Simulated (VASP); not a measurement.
# CuCl (P6_3mc) in VASP: settings compared

Aim: see how the results for CuCl move with the level of theory and the settings. Levels: HSE06, PBE. Tasks: single point.

Everything below comes from runs of VASP 6.6.1. Logs are shortened: lines on timing, memory, paths and dates and some standing lists are left out, and cuts for length are marked.

## 1. The crystal as given

It takes space group P6_3mc (No. 186, hexagonal). The conventional cell has a = 3.764 Å, b = 3.764 Å, c = 6.267 Å, α = 90.00°, β = 90.00°, γ = 120.00°. Cu (site symmetry 3m) has 4 Cl at 2.30 to 2.33 Å as nearest neighbours. Cl (site symmetry 3m) is surrounded by 4 Cu at 2.30 to 2.33 Å.

## 2. Single point, HSE06

Input file POSCAR:

```
CuCl
1.0
    3.7636808745      0.0000000000      0.0000000000
   -1.8818404373      3.2594432490      0.0000000000
    0.0000000000      0.0000000000      6.2671612051
Cu Cl
2 2
Direct
    0.3333333333      0.6666666667      0.0090408164
    0.6666666667      0.3333333333      0.5090408164
    0.3333333333      0.6666666667      0.3759591836
    0.6666666667      0.3333333333      0.8759591836
```

Input file INCAR.step1:

```
SYSTEM = CuCl
ALGO = Normal
EDIFF = 1E-5
ENCUT = 520
GGA = PE
ISIF = 2
ISMEAR = 0
LASPH = .True.
LCHARG = .False.
LREAL = .False.
LWAVE = .True.
NBANDS = 26
NELM = 100
PREC = Accurate
SIGMA = 0.01
```

Input file INCAR.step2:

```
SYSTEM = CuCl
ALGO = Normal
EDIFF = 1E-7
ENCUT = 520
GGA = PE
HFSCREEN = 0.2079
ISIF = 2
ISMEAR = 0
ISTART = 1
LASPH = .True.
LCHARG = .False.
LHFCALC = .True.
LREAL = .False.
LWAVE = .False.
NBANDS = 26
NELM = 100
PREC = Accurate
PRECFOCK = Normal
SIGMA = 0.01
```

Input file KPOINTS:

```
k-points
0
Gamma
  6 6 2
  0 0 0
```

Potentials or basis: VASP PAW PBE potentials, release 64 (Cu, Cl).

Command:

```
> cat potpaw_PBE.64/Cu/POTCAR potpaw_PBE.64/Cl/POTCAR > POTCAR
> cp INCAR.step1 INCAR
> mpirun -np 1 vasp_std > vasp.out
> cp INCAR.step2 INCAR
> mpirun -np 1 vasp_std > vasp.out
```

OUTCAR:

```text
SYSTEM = CuCl
   EDIFF = 1E-7
   ENCUT = 520
   GGA = PE
   HFSCREEN = 0.2079
   ISIF = 2
   ISMEAR = 0
   ISTART = 1
   LASPH = .True.
   LHFCALC = .True.
   LREAL = .False.
   NELM = 100
   PREC = Accurate
   PRECFOCK = Normal

 ion  position               nearest neighbor table
   1  0.333  0.667  0.009-   3 2.30   4 2.33   4 2.33   4 2.33
   2  0.667  0.333  0.509-   4 2.30   3 2.33   3 2.33   3 2.33
   3  0.333  0.667  0.376-   1 2.30   2 2.33   2 2.33   2 2.33
   4  0.667  0.333  0.876-   2 2.30   1 2.33   1 2.33   1 2.33

  LATTYP: Found a hexagonal cell.
 ALAT       =     3.7636808745
 C/A-ratio  =     1.6651680666

  Lattice vectors:

 A1 = (   3.7636808745,   0.0000000000,   0.0000000000)
 A2 = (  -1.8818404373,   3.2594432490,   0.0000000000)
 A3 = (   0.0000000000,   0.0000000000,   6.2671612051)

Analysis of symmetry for initial positions (statically):
=====================================================================
 Subroutine PRICEL returns:
 Original cell was already a primitive cell.

 Routine SETGRP: Setting up the symmetry group for a
 hexagonal supercell.

 Subroutine GETGRP returns: Found 12 space group operations
 (whereof  6 operations were pure point group operations)
 out of a pool of 24 trial point group operations.

The static configuration has the point symmetry C_3v.
 The point group associated with its full space group is C_6v.

Analysis of symmetry for dynamics (positions and initial velocities):
=====================================================================
 Subroutine PRICEL returns:
 Original cell was already a primitive cell.

 Routine SETGRP: Setting up the symmetry group for a
 hexagonal supercell.

 Subroutine GETGRP returns: Found 12 space group operations
 (whereof  6 operations were pure point group operations)
 out of a pool of 24 trial point group operations.

The dynamic configuration has the point symmetry C_3v.
 The point group associated with its full space group is C_6v.

 Subroutine INISYM returns: Found 12 space group operations
 (whereof  6 operations are pure point group operations),
 and found     1 'primitive' translations

----------------------------------------------------------------------------------------

                                     Primitive cell

  volume of cell :      76.8824

  direct lattice vectors                    reciprocal lattice vectors
     3.763680874  0.000000000  0.000000000     0.265697341  0.153400431  0.000000000
    -1.881840437  3.259443249  0.000000000     0.000000000  0.306800862  0.000000000
     0.000000000  0.000000000  6.267161205     0.000000000  0.000000000  0.159561876

  length of vectors
     3.763680874  3.763680874  6.267161205     0.306800862  0.306800862  0.159561876

  position of ions in fractional coordinates (direct lattice)
     0.333333333  0.666666667  0.009040816
     0.666666667  0.333333333  0.509040816
     0.333333333  0.666666667  0.375959184
     0.666666667  0.333333333  0.875959184

  ion indices of the primitive-cell ions
   primitive index   ion index
                 1           1
                 2           2
                 3           3
                 4           4

----------------------------------------------------------------------------------------

 KPOINTS: k-points

Automatic generation of k-mesh.
 Grid dimensions read from file:
 generate k-points for:    6    6    2

 Generating k-lattice:

  Cartesian coordinates                     Fractional coordinates (reciprocal lattice)
     0.044282890  0.025566739  0.000000000     0.166666667 -0.000000000  0.000000000
     0.000000000  0.051133477  0.000000000     0.000000000  0.166666667  0.000000000
     0.000000000  0.000000000  0.079780938     0.000000000  0.000000000  0.500000000

  Length of vectors
     0.051133477  0.051133477  0.079780938

  Shift w.r.t. Gamma in fractional coordinates (k-lattice)
     0.000000000  0.000000000  0.000000000

 Subroutine IBZKPT returns following result:
 ===========================================

 Found     14 irreducible k-points:

 Following reciprocal coordinates:
            Coordinates               Weight
  0.000000  0.000000  0.000000      1.000000
  0.166667  0.000000  0.000000      6.000000
  0.333333 -0.000000  0.000000      6.000000
  0.500000  0.000000  0.000000      3.000000
  0.166667  0.166667  0.000000      6.000000
  0.333333  0.166667  0.000000     12.000000
  0.333333  0.333333  0.000000      2.000000
  0.000000  0.000000  0.500000      1.000000
  0.166667  0.000000  0.500000      6.000000
  0.333333 -0.000000  0.500000      6.000000
  0.500000  0.000000  0.500000      3.000000
  0.166667  0.166667  0.500000      6.000000
  0.333333  0.166667  0.500000     12.000000
  0.333333  0.333333  0.500000      2.000000
   k-points           NKPTS =     14   k-points in BZ     NKDIM =     72   number of bands    NBANDS=     26
   number of dos      NEDOS =    301   number of ions     NIONS =      4
   total plane-waves  NPLWV =  37632
   dimension x,y,z NGX =    28 NGY =   28 NGZ =   48
   dimension x,y,z NGXF=    56 NGYF=   56 NGZF=   96
   ions per type =               2   2
   NGX,Y,Z   is equivalent  to a cutoff of  12.37, 12.37, 12.73 a.u.
   NGXF,Y,Z  is equivalent  to a cutoff of  24.74, 24.74, 25.47 a.u.
 SYSTEM =  CuCl
   PREC   = accura    normal or accurate (medium, high low for compatibility)
   ISTART =      1    job   : 0-new  1-cont  2-samecut
   ICHARG =      0    charge: 1-file 2-atom 10-const
   ISPIN  =      1    spin polarized calculation?
   LNONCOLLINEAR =      F non collinear calculations
   LSORBIT =      F    spin-orbit coupling
   LASPH  =      T    aspherical Exc in radial PAW
   ENCUT  =  520.0 eV  38.22 Ry    6.18 a.u.   7.00  7.00 11.65*2*pi/ulx,y,z
   NELM   =    100;   NELMIN=  2; NELMDL=  0     # of ELM steps
   EDIFF  = 0.1E-06   stopping-criterion for ELM
   LREAL  =      F    real-space projection
   EDIFFG = 0.1E-05   stopping-criterion for IOM
   NSW    =      0    number of steps for IOM
   IBRION =     -1    ionic relax: 0-MD 1-quasi-New 2-CG
   NFREE  =      0    steps in history (QN), initial steepest desc. (CG)
   ISIF   =      2    stress and relaxation
   ISYM   =      3    0-nonsym 1-usesym 2-fastsym
   POTIM  = 0.5000    time-step for ionic-motion
   TEBEG  =    0.0;   TEEND  =   0.0 temperature during run
   PSTRESS=    0.0 pullay stress
   NELECT =      36.0000    total number of electrons
   NUPDOWN=      -1.0000    fix difference up-down
   EMIN   =  10.00;   EMAX   =-10.00  energy-range for DOS
   EFERMI =   0.00;   METHOD = LEGACY
   ISMEAR =     0;   SIGMA  =   0.01  broadening in eV -4-tet -1-fermi 0-gaus
   EFERMI_NEDOS =   21; number of points for ismear=-14 and -15
   IALGO  =     38    algorithm
   IMIX   =      1    mixing-type and parameters
     AMIX     =   0.40;   BMIX     =  1.00
     AMIX_MAG =   1.60;   BMIX_MAG =  1.00
  volume/ion in A,a.u.               =      19.22       129.71
  Fermi-wavevector in a.u.,A,eV,Ry     =   1.271257  2.402327 21.988293  1.616094
  Thomas-Fermi vector in A             =   2.404200
   LORBIT       =      0    0 simple, 1 ext, 2 COOP (PROOUT), +10 PAW based schemes
   GGA     = PE    functional components
   LHFCALC =     T    Hartree Fock is set to
   PRECFOCK=normal    Normal, Fast or Accurate (Low or Medium for compatibility)
   ENCUT4O =  -1.0   cutoff for four orbital integrals eV
   NKREDX  =     1    reduce k-point grid by
   NKREDY  =     1    reduce k-point grid by
   NKREDZ  =     1    reduce k-point grid by
   AEXX    =    0.2500 exact exchange contribution
   HFSCREEN=    0.2079 screening length (either q_TF or 0.3 A-1)
   HFSCREENC=   0.2079 screening length for correlation (either q_TF or 0.3 A-1)
   ENCUTFOCK=  -1.0 apply spherical cutoff to Coloumb kernel
   IVDW    =     0    specifies the selected vdW correction
   LEPSILON=     F    determine dielectric tensor
   LRPA    =     F    only Hartree local field effects (RPA)
 non-spin polarized calculation
 Gauss-broadening in eV      SIGMA  =   0.01
  energy-cutoff  :      520.00
  volume of cell :       76.88
 maximum number of plane-waves:      2080
 NGX is ok and might be reduce to    28
  NGX = 24; NGY = 24; NGZ = 36

 number of electron      35.9999994 magnetization

 Free energy of the ion-electron system (eV)
  ---------------------------------------------------
  ext. energy  EPLUGINS =         0.00000000
  ---------------------------------------------------
  free energy    TOTEN  =       -15.06764184 eV

  energy without entropy =      -15.06764184  energy(sigma->0) =      -15.06764184

 E-fermi :   3.0007     XC(G=0):  -7.8725

 val. band max:        2.9442658435   @ k =   0.0000   0.0000   0.0000
 cond. band min:       5.3611409550   @ k =   0.0000   0.0000   0.0000
 fundamental gap:      2.4168751115
 Fermi energy:         3.0006566313

 k-point     1 :       0.0000    0.0000    0.0000
  band No.  band energies     occupation
      1     -15.1978      2.00000
      2     -14.6943      2.00000
      3      -3.8196      2.00000
      4      -2.2627      2.00000
      5      -2.1029      2.00000
      6      -2.1029      2.00000
[... 18 lines left out ...]
     25      12.8199      0.00000
     26      12.8199      0.00000

 k-point     2 :       0.1667    0.0000    0.0000
  band No.  band energies     occupation
      1     -15.0863      2.00000
      2     -14.6372      2.00000
      3      -3.6166      2.00000
      4      -2.4895      2.00000
      5      -2.3470      2.00000
      6      -2.2276      2.00000
[... 18 lines left out ...]
     25      12.4892      0.00000
     26      13.4128      0.00000

 k-point     3 :       0.3333   -0.0000    0.0000
  band No.  band energies     occupation
      1     -14.8342      2.00000
      2     -14.5364      2.00000
      3      -3.3077      2.00000
      4      -3.0365      2.00000
      5      -2.9647      2.00000
      6      -2.2098      2.00000
[... 18 lines left out ...]
     25      13.0343      0.00000
     26      14.1098      0.00000

 k-point     4 :       0.5000    0.0000    0.0000
  band No.  band energies     occupation
      1     -14.6744      2.00000
      2     -14.5113      2.00000
      3      -3.5835      2.00000
      4      -3.3034      2.00000
      5      -2.7131      2.00000
      6      -2.2791      2.00000
[... 18 lines left out ...]
     25      13.2188      0.00000
     26      15.6558      0.00000

 k-point     5 :       0.1667    0.1667    0.0000
  band No.  band energies     occupation
      1     -14.9030      2.00000
      2     -14.5583      2.00000
      3      -3.2751      2.00000
      4      -2.9457      2.00000
      5      -2.7555      2.00000
      6      -2.2286      2.00000
[... 18 lines left out ...]
     25      12.8823      0.00000
     26      13.4786      0.00000

 k-point     6 :       0.3333    0.1667    0.0000
  band No.  band energies     occupation
      1     -14.6792      2.00000
      2     -14.5084      2.00000
      3      -3.3452      2.00000
      4      -3.1249      2.00000
      5      -2.7560      2.00000
      6      -2.3383      2.00000
[... 137 lines left out ...]
 k-point    11 :       0.5000    0.0000    0.5000
  band No.  band energies     occupation
      1     -14.5908      2.00000
      2     -14.5908      2.00000
      3      -3.7377      2.00000
      4      -3.7377      2.00000
      5      -2.2193      2.00000
      6      -2.2193      2.00000
[... 18 lines left out ...]
     25      13.4746      0.00000
     26      13.4746      0.00000

 k-point    12 :       0.1667    0.1667    0.5000
  band No.  band energies     occupation
      1     -14.7333      2.00000
      2     -14.7333      2.00000
      3      -3.3301      2.00000
      4      -3.3301      2.00000
      5      -2.3488      2.00000
      6      -2.3488      2.00000
[... 18 lines left out ...]
     25      13.0368      0.00000
     26      13.0368      0.00000

 k-point    13 :       0.3333    0.1667    0.5000
  band No.  band energies     occupation
      1     -14.5919      2.00000
      2     -14.5919      2.00000
      3      -3.5646      2.00000
      4      -3.5646      2.00000
      5      -2.4742      2.00000
      6      -2.4742      2.00000
[... 18 lines left out ...]
     25      13.5450      0.00000
     26      13.5450      0.00000

 k-point    14 :       0.3333    0.3333    0.5000
  band No.  band energies     occupation
      1     -14.5443      2.00000
      2     -14.5443      2.00000
      3      -3.4059      2.00000
      4      -3.4059      2.00000
      5      -2.8153      2.00000
      6      -2.8153      2.00000
[... 18 lines left out ...]
     25      14.1889      0.00000
     26      14.1889      0.00000

------------------------ aborting loop because EDIFF is reached ----------------------------------------

  FORCE on cell =-STRESS in cart. coord.  units (eV):
  Direction    XX          YY          ZZ          XY          YZ          ZX
  --------------------------------------------------------------------------------------
  -------------------------------------------------------------------------------------
  Total        1.1538917      1.1538917      1.1471708     -0.0000000     -0.0000000      0.0000000
  in kB       24.0463167     24.0463167     23.9062573     -0.0000000     -0.0000000      0.0000000
  external PRESSURE =      23.9996303 kB  Pullay stress =       0.0000000 kB

 VOLUME and BASIS-vectors are now :
 -----------------------------------------------------------------------------
  energy-cutoff  :      520.00
  volume of cell :       76.88
      direct lattice vectors                 reciprocal lattice vectors
     3.763680874  0.000000000  0.000000000     0.265697341  0.153400431  0.000000000
    -1.881840437  3.259443249  0.000000000     0.000000000  0.306800862  0.000000000
     0.000000000  0.000000000  6.267161205     0.000000000  0.000000000  0.159561876

 POSITION                                       TOTAL-FORCE (eV/Angst)
 -----------------------------------------------------------------------------------
     -0.00000      2.17296      0.05666        -0.000000      0.000000     -0.021006
      1.88184      1.08648      3.19024         0.000000     -0.000000     -0.021006
     -0.00000      2.17296      2.35620        -0.000000      0.000000      0.021006
      1.88184      1.08648      5.48978         0.000000     -0.000000      0.021006
 -----------------------------------------------------------------------------------
    total drift:                                0.000003     -0.000007      0.000885

  FREE ENERGIE OF THE ION-ELECTRON SYSTEM (eV)
  ---------------------------------------------------
  free  energy   TOTEN  =       -15.0676418445 eV

  energy  without entropy=      -15.0676418445  energy(sigma->0) =      -15.06764184
```

Wall time 41 min (1 thread of Intel Xeon 6975P-C (Granite Rapids), shared host); peak memory 0.33 GiB.

What came out:

* Free energy: -15.0676 eV
* Pressure: 2.4 GPa
* Largest force: 0.021 eV/Å
* Band gap on the k mesh: 2.42 eV, direct

Forces on the atoms (eV/Å):
```
Cu   0.000  0.000 -0.021
Cu   0.000  0.000 -0.021
Cl   0.000  0.000  0.021
Cl   0.000  0.000  0.021
```

Levels at points of the mesh, in eV from the valence-band top:
```
           k point  band 16  band 17  band 18  band 19  band 20  band 21
(0.00, 0.00, 0.00)    -0.04     0.00     0.00     2.42     4.82     8.64
(0.50, 0.00, 0.00)    -1.49    -0.81    -0.62     5.40     5.87     6.36
(0.00, 0.00, 0.50)    -0.39    -0.39    -0.39     4.21     4.21     7.82
(0.50, 0.00, 0.50)    -1.11    -1.06    -1.06     5.09     5.09     7.36
```

Caveat: the k mesh is coarse (spacing up to 0.50 Å⁻¹), so the values aren't converged, least of all with exact exchange; the PAW data sets were made with another functional, which shifts forces and pressure a little.

[end of part 1 of 2]
